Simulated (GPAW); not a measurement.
The system is CuI (Marshite).

```
I Cu
1.0
     0.00000    3.03150    3.03150
     3.03150    0.00000    3.03150
     3.03150    3.03150    0.00000
I Cu
1 1
Direct
  0.00000 0.00000 0.00000
  0.75000 0.75000 0.75000
```

```yaml
Program: GPAW 26.7.0
Task: relaxation of cell and atoms
Functional: RPBE
Dispersion: D4
Potentials_or_basis: the program's PAW data sets (release 1.2.1) made for this functional
Cutoff: 600 eV
Basis: pw
k_mesh: 8 × 8 × 8
Occupations: fermi-dirac, width 0.05 eV
Spin: no spin polarisation
```

At the start: pressure -1.5 GPa; volume 27.86 Å³/atom.

Question: How do energy, volume and symmetry change on relaxing?

Answer: Over 14 steps the energy falls by 4.8 meV/atom and the volume is 26.79 Å³/atom (-3.8 %); space group F-43m (No. 216, to 0.05 Å).

Step by step:
| step | energy change (eV) | largest force (eV/Å) | pressure (GPa) | volume (Å³) |
| --- | --- | --- | --- | --- |
| 1 | 0.0000 | 0.0000 | -1.55 | 55.72 |
| 2 | -0.0020 | 0.0000 | -1.40 | 55.49 |
| 3 | -0.0052 | 0.0000 | -1.11 | 55.07 |
| 4 | -0.0082 | 0.0000 | -0.68 | 54.49 |
| 5 | -0.0097 | 0.0000 | -0.16 | 53.83 |
| 6 | -0.0089 | 0.0000 | 0.42 | 53.15 |
| 7 | -0.0089 | 0.0000 | 0.41 | 53.17 |
| 8 | -0.0090 | 0.0000 | 0.39 | 53.19 |
| 9 | -0.0091 | 0.0000 | 0.35 | 53.23 |
| 10 | -0.0092 | 0.0000 | 0.30 | 53.29 |
| 11 | -0.0094 | 0.0000 | 0.25 | 53.35 |
| 12 | -0.0095 | 0.0000 | 0.19 | 53.42 |
| 13 | -0.0096 | 0.0000 | 0.12 | 53.50 |
| 14 | -0.0097 | 0.0000 | 0.05 | 53.59 |

Final structure:
```cif
data_structure
_symmetry_space_group_name_H-M 'P 1'
_symmetry_Int_Tables_number 1
_cell_length_a 4.2318
_cell_length_b 4.2318
_cell_length_c 4.2318
_cell_angle_alpha 60.000
_cell_angle_beta 60.000
_cell_angle_gamma 60.000
_cell_volume 53.59
loop_
_atom_site_label
_atom_site_type_symbol
_atom_site_fract_x
_atom_site_fract_y
_atom_site_fract_z
_atom_site_occupancy
I1 I 0.00000 0.00000 0.00000 1
Cu1 Cu 0.75000 0.75000 0.75000 1
```

Caveat: with this Cu data set, volumes or pressures lay over 1.5 % or 2 GPa off other programs in two to four cells of ten; the real-space grid changes only in steps as the cell moves.

The RPBE+D4 cell relaxation behind this (2 atoms in its input) needed 5.2 min of wall time on one thread of Intel Xeon Platinum 8375C (Ice Lake). The host was shared with other jobs.
